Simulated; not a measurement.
Sr2HN (R-3m) from a database of computed structures, relaxed with r2SCAN, was run under altered settings. All numbers are computed, without spin polarisation but where a row says otherwise.

```yaml
crystal:
  lattice:
    - [1.90284, 1.09860, 6.31133]
    - [-1.90284, 1.09860, 6.31133]
    - [0.00000, -2.19721, 6.31133]
  atoms:
    - { symbol: Sr, position: [0.76152, 0.76152, 0.76152] }
    - { symbol: Sr, position: [0.23848, 0.23848, 0.23848] }
    - { symbol: H, position: [0.00000, 0.00000, 0.00000] }
    - { symbol: N, position: [0.50000, 0.50000, 0.50000] }
```

The base run's other keys:
```yaml
kpoints:
  mp_grid: { grid: [6, 6, 6] }
hamiltonian:
  xc: r2scan
scf:
  occupations: { method: fixed }
  n_extra_bands: 5
```

It takes 8 iterations with 1967 plane waves at 500 eV and 32 k points, and leaves a mean stress of 0.00 GPa. The gap over this mesh is 2.121 eV. It ran on 4 threads of Arm Neoverse N1, with other jobs on the host.

Outcomes, with energy and stress as changes against the base:
```csv
setting,outcome,ΔF (meV/atom),Δ mean stress (GPa),gap on the mesh (eV),iterations,wall time
"kpoints.mp_grid.grid: [3, 3, 3]",converged,+1.4,-0.02,2.576,8,2.2 s
basis.xc_grid: 3,converged,0.0,0.00,2.121,8,3.7 s
basis.ecutwfc: 600,converged,-0.8,0.00,2.122,8,6.2 s
hamiltonian.dispersion: rvv10,converged,–,-0.63,2.074,8,7.7 s
hamiltonian.xc: lda (cutoff then 420 eV),converged,–,-3.45,1.743,7,1.6 s
basis.ecutrho_ratio: 12,converged,0.0,0.00,2.121,8,8.4 s
scf.occupations: cold 0.5,converged,0.0,0.00,2.121,12,5.7 s
scf.occupations: fermi_dirac 0.05,converged,0.0,0.00,2.121,8,4.3 s
hamiltonian.dispersion: d3bj,"converged, warned",-99,-0.83,2.121,8,4.2 s
scf.occupations: gaussian 0.05,converged,0.0,0.00,2.121,8,4.3 s
basis.ecutrho_ratio: 8,converged,0.0,0.00,2.121,8,5.7 s
hamiltonian.xc: hse6,refused,–,–,–,–,0.03 s
```
A dash marks a value that wasn't obtained or can't be compared. Stress is positive in compression. The base took 4.2 s.

- kpoints.mp_grid.grid: [3, 3, 3]. The free energy moves by +1.4 meV an atom, the mean stress by -0.02 GPa and the gap on the mesh by +0.454 eV (to 2.576). The gap changes mostly because other points are sampled; a mesh that misses a band edge overestimates it. The mesh is too coarse.
- hamiltonian.dispersion: rvv10. The mean stress moves by -0.63 GPa and the gap on the mesh by -0.047 eV (to 2.074).
- hamiltonian.xc: lda. The cutoff follows the functional, from 500 to 420 eV. The mean stress moves by -3.45 GPa and the gap on the mesh by -0.378 eV (to 1.743). It's another functional on the same cell, so totals aren't comparable.
- hamiltonian.dispersion: d3bj. The free energy moves by -99 meV an atom, the mean stress by -0.83 GPa and the gap on the mesh by 0.000 eV (to 2.121). A pairwise correction adds to energy, forces and stress and leaves the bands alone. Warned: dispersion damping borrowed.
- hamiltonian.xc: hse6. The program doesn't start. Error: YAML parse error: line 14 column 7: hamiltonian.xc: unknown variant `hse6`, expected one of […]

Within 1 meV an atom, 0.1 GPa and 0.005 eV of the base stay: basis.xc_grid: 3; basis.ecutwfc: 600; basis.ecutrho_ratio: 12; scf.occupations: cold 0.5; scf.occupations: fermi_dirac 0.05; scf.occupations: gaussian 0.05; basis.ecutrho_ratio: 8.
